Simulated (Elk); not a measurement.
Write the native input for Elk 11.2.3 (patched build) that does the following.

- Task: band structure
- Functional: TB-mBJ
- Potentials or basis: APW+lo
- rgkmax: 8
- k mesh: 10 × 10 × 10
- Occupations: fermi-dirac, width 0.05 eV
- Spin: no spin polarisation
- Band path: G-X-W-K-G-L-U-W-L-K
- tasks: [0, 21]
- Muffin-tin radii: O 1.7, Cd 2.45 bohr
- gmaxvr: 14
- lmaxapw: 9
- lmaxo: 8
- nrmtscf: 1.5
- nempty: 8
- epsengy: 1e-05
- maxscl: 120
- mixtype: 1
- beta0: 0.15
- metagga: yes

CdO (Monteponite):

```
CELL_PARAMETERS angstrom
0.00000 2.34950 2.34950
2.34950 0.00000 2.34950
2.34950 2.34950 0.00000
ATOMIC_POSITIONS crystal
Cd 0.00000 0.00000 0.00000
O 0.50000 0.50000 0.50000
```

These files were run (other wordings do the same):

elk.in

```
tasks
  0
  21

xctype
  100 208 12

rgkmax
  8.0

gmaxvr
  14.0

lmaxapw
  9

lmaxo
  8

nrmtscf
  1.5

nempty
  8

epsengy
  1e-05

maxscl
  120

stype
  3

swidth
  0.001837466

mixtype
  1

beta0
  0.15

metagga
  .true.

plot1d
  10 80
  0.0 0.0 0.0
  0.5 0.0 0.5
  0.5 0.25 0.75
  0.375 0.375 0.75
  0.0 0.0 0.0
  0.5 0.5 0.5
  0.625 0.25 0.625
  0.5 0.25 0.75
  0.5 0.5 0.5
  0.375 0.375 0.75

sppath
  './'

avec
  0.00000000000 4.43991152981 4.43991152981
  4.43991152981 0.00000000000 4.43991152981
  4.43991152981 4.43991152981 0.00000000000

atoms
  2
  'Cd.in'
  1
  0.0000000000 0.0000000000 0.0000000000   0.000 0.000 0.000
  'O.in'
  1
  0.5000000000 0.5000000000 0.5000000000   0.000 0.000 0.000

ngridk
  10 10 10
```

Cd.in

```
 'Cd'                                       : spsymb
 'cadmium'                                  : spname
  -48.0000                                  : spzn
   204912.7176                              : spmass
  0.288675E-06    2.4500    41.8471    600    : rminsp, rmt, rmaxsp, nrmt
  15                                        : nstsp
   1   0   1   2.00000  T                   : nsp, lsp, ksp, occsp, spcore
   2   0   1   2.00000  T
   2   1   1   2.00000  T
   2   1   2   4.00000  T
   3   0   1   2.00000  T
   3   1   1   2.00000  T
   3   1   2   4.00000  T
   3   2   2   4.00000  T
   3   2   3   6.00000  T
   4   0   1   2.00000  T
   4   1   1   2.00000  F
   4   1   2   4.00000  F
   4   2   2   4.00000  F
   4   2   3   6.00000  F
   5   0   1   2.00000  F
   1                                        : apword
    0.1500   0  F                           : apwe0, apwdm, apwve
   0                                        : nlx
   5                                        : nlorb
   0   2                                    : lorbl, lorbord
    0.1500   0  F                           : lorbe0, lorbdm, lorbve
    0.1500   1  F
   1   2                                    : lorbl, lorbord
    0.1500   0  F                           : lorbe0, lorbdm, lorbve
    0.1500   1  F
   2   2                                    : lorbl, lorbord
    0.1500   0  F                           : lorbe0, lorbdm, lorbve
    0.1500   1  F
   1   2                                    : lorbl, lorbord
    0.1500   0  F                           : lorbe0, lorbdm, lorbve
   -2.3934   0  T
   2   2                                    : lorbl, lorbord
    0.1500   0  F                           : lorbe0, lorbdm, lorbve
   -0.4270   0  T
```

O.in

```
 'O'                                        : spsymb
 'oxygen'                                   : spname
  -8.00000                                  : spzn
   29165.12205                              : spmass
  0.707107E-06    1.7000    30.4661    300    : rminsp, rmt, rmaxsp, nrmt
   4                                        : nstsp
   1   0   1   2.00000  T                   : nsp, lsp, ksp, occsp, spcore
   2   0   1   2.00000  F
   2   1   1   2.00000  F
   2   1   2   2.00000  F
   1                                        : apword
    0.1500   0  F                           : apwe0, apwdm, apwve
   0                                        : nlx
   3                                        : nlorb
   0   2                                    : lorbl, lorbord
    0.1500   0  F                           : lorbe0, lorbdm, lorbve
    0.1500   1  F
   1   2                                    : lorbl, lorbord
    0.1500   0  F                           : lorbe0, lorbdm, lorbve
    0.1500   1  F
   0   2                                    : lorbl, lorbord
    0.1500   0  F                           : lorbe0, lorbdm, lorbve
   -0.8727   0  T
```

Potentials or basis: APW+lo.

Command:

```console
$ OMP_NUM_THREADS=4 elk
```

Results of the run:

```json
{"Band gap on the k mesh": "1.49 eV, indirect (least direct gap 2.71 eV)", "Band gap along the path": "1.49 eV, indirect (least direct gap 2.71 eV)"}
```

Caveat: this is a model potential without an energy functional, so only levels have meaning; some core charge leaks from the spheres.

Wall time 64 s on 4 threads of Arm Neoverse V1, with other jobs on the host, peak memory 0.21 GiB.
